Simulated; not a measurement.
SnS2 (Berndtite-2T):

```
Sn S
1.0
     3.63900    0.00000    0.00000
    -1.81950    3.15147    0.00000
     0.00000    0.00000    5.86800
Sn S
1 2
Direct
  0.00000 0.00000 0.00000
  0.66667 0.33333 0.75000
  0.33333 0.66667 0.25000
```

Program: an electronic-structure code. Alike in all runs: task band structure; potentials or basis built-in PAW; cell as given; cutoff (eV) 420; smearing fermi-dirac 0.05 eV. Hardware: 2 threads of Intel(R) Xeon(R) Processor @ 2.50GHz (Skylake/Cascade Lake), with other jobs on the host.

Task: Order these runs on this cell by their wall time, lowest first.
A. level BLYP; spin off; k mesh 8 × 8 × 5; points for each segment of the path 14; mesh quality not flagged
B. level LDA; spin SOC, no magnetisation; k mesh 6 × 6 × 4; points for each segment of the path 14; mesh quality not flagged
C. level B3LYP; spin off; k mesh 4 × 4 × 3; points for each segment of the path 4; mesh quality coarse

Result: A (7.9 s), B (54 s), C (310 s).

Caveats: some runs use coarse meshes.

Runs at the PBE level aren't shown here.
